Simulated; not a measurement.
CuI, DFT, PBEsol, PAW with the program's default frozen-core files, scalar-relativistic, run on 1 thread of Intel(R) Xeon(R) 6975P-C (Granite Rapids) on a shared host.

The cell comes from COD entry 9008867, which wasn't checked; take it as a given geometry. The listed cell was then made from it by scaling, straining or moving an atom.

Command: `dft run input.yaml --threads 1 --pin off --max-ram 6144MiB --backend cpu --events-out ev --progress --plain --runs-dir out`

```yaml
crystal:
  lattice:
    - [4.3100002207, 0.0215500011, 0.0215500011]
    - [-2.136337262, 3.7217946808, 0.0078878479]
    - [0.03545, 0.03545, 7.09]
  atoms:
    - { symbol: Cu, position: [0.3333333333, 0.6666666667, 0.0] }
    - { symbol: Cu, position: [0.6666666667, 0.3333333333, 0.5] }
    - { symbol: I, position: [0.3333333333, 0.6666666667, 0.385] }
    - { symbol: I, position: [0.6666666667, 0.3333333333, 0.885] }
kpoints:
  mp_grid: { grid: [11, 11, 6] }
scf:
  occupations: { method: fermi_dirac, width: 0.03 }
hamiltonian:
  xc: pbesol
  pseudopotentials: { kind: paw }
output:
  forces: true
  stress: true
  eigenvalues: true
  efg: { contact_densities: true }
  write_density: true
  write_potential: true
  elf: true
  volumetric_format: npy
```

**Question.** How large is the problem that the program sets up?

**Answer.** 364 irreducible k-points, 2229 plane waves at Γ, 44 bands.

**Question.** Estimate the wall time and the peak memory.

**Answer.** 110 s of wall time for 8 SCF iterations, with a peak of 1.4 GiB. Times on shared machines scatter by tens of per cent.

**Question.** And the same cell and mesh by crystal-made all-electron datasets, asked for forces, stress, eigenvalues, efg, on the same hardware?

**Answer.** 2.6 min, peak memory 2.3 GiB.
